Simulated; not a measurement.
A surface is cut from this relaxed crystal of Zr$_{3}$Hg:

```cif
data_structure
_symmetry_space_group_name_H-M 'Pm-3n'
_symmetry_Int_Tables_number 223
_cell_length_a 5.5986
_cell_length_b 5.5986
_cell_length_c 5.5986
_cell_angle_alpha 90.000
_cell_angle_beta 90.000
_cell_angle_gamma 90.000
_cell_volume 175.48
loop_
_atom_site_label
_atom_site_type_symbol
_atom_site_symmetry_multiplicity
_atom_site_Wyckoff_symbol
_atom_site_fract_x
_atom_site_fract_y
_atom_site_fract_z
_atom_site_occupancy
Zr1 Zr 6 c 0.25000 0.00000 0.50000 1
Hg1 Hg 2 a 0.00000 0.00000 0.00000 1
```

Miller indices refer to the conventional cell of Pm-3n (No. 223), a = 5.599 Å, b = 5.599 Å, c = 5.599 Å, α = 90.00°, β = 90.00°, γ = 90.00°.

The (100) slab of 8 planes, 9.8 Å thick with 15 Å of vacuum as cut; outer planes Zr2Hg (top) and Zr (bottom).

Level of theory: DFT PBE, scalar-relativistic, plane waves, PAW. Cutoff 420 eV; k points 6×6×1 on the computed 16-atom cell (Γ-centred); Gaussian smearing, width 0.10 eV; no spin polarisation. A dipole correction removes the field between periodic images along c.

With the atoms at the bulk's places:

For the slab as cut, the surface energy (mean of both faces) is 1.77 J/m² and the work function is 3.80 eV (top), 3.15 eV (bottom). The dipole of the slab along +c, per cell is -0.11 e·Å.

(1) What changes when all atoms relax?

Slabs this thin can still miss converged surface energies by a few hundredths of a J/m² and work functions by about a tenth of an eV.

Spin-orbit coupling is left out, which matters for the bands of heavy elements.

Results:

(1) The energy falls by 0.081 J/m² a face, and the largest move is 0.16 Å.

```json
{"Surface energy (mean of both faces)": "1.69 J/m²", "Work function": "4.01 eV (top), 3.27 eV (bottom)", "Dipole of the slab along +c, per cell": "-0.13 e·Å"}
```

| plane (bottom to top) | atoms | spacing to next, bulk (Å) | relaxed (Å) | change (%) | rumpling (Å) |
| --- | --- | --- | --- | --- | --- |
| 1 | Zr | 1.400 | 1.285 | -8.2 | 0.000 |
| 2 | Zr2Hg | 1.400 | 1.389 | -0.8 | 0.204 |
| 3 | Zr | 1.400 | 1.391 | -0.6 | 0.000 |
| 4 | Zr2Hg | 1.400 | 1.402 | +0.2 | 0.029 |
| 5 | Zr | 1.400 | 1.369 | -2.2 | 0.000 |
| 6 | Zr2Hg | 1.400 | 1.564 | +11.8 | 0.003 |
| 7 | Zr | 1.400 | 1.156 | -17.4 | 0.000 |
| 8 | Zr2Hg |  |  |  | 0.162 |

γ = (E_slab − N·E_bulk)/2A = 6.598 eV / (2 × 31.34 Å²) = 105.2 meV/Å² = 1.69 J/m², with N = 16 atoms. The top two spacings change in opposite senses (-17.4 and +11.8 %). The top plane, flat in the bulk, buckles with Hg 0.16 Å above Zr. The faces differ by 0.74 eV because the slab carries a dipole: a dipole layer of p per area A shifts the vacuum level by e·p/(ε0·A) = 180.95 V·Å × 0.1284 e·Å / 31.34 Å² = 0.74 eV.

Wall time of the runs, where recorded: PBE cell relaxation (8 atoms), 24 s; PBE single point (2 runs, 8 to 16 atoms), 3.9 to 59 s each; PBE relaxation (16 atoms), 6.2 min. They ran on 4 threads of Arm Neoverse V1. Launch command: `dft run input.yaml --threads 4 --pin off --max-ram 7168MiB --backend cpu --events-out ev --progress --plain --runs-dir out`. The times give a sense of scale, and aren't a controlled comparison. The hosts were shared, so the times are rough. The program was a development build.
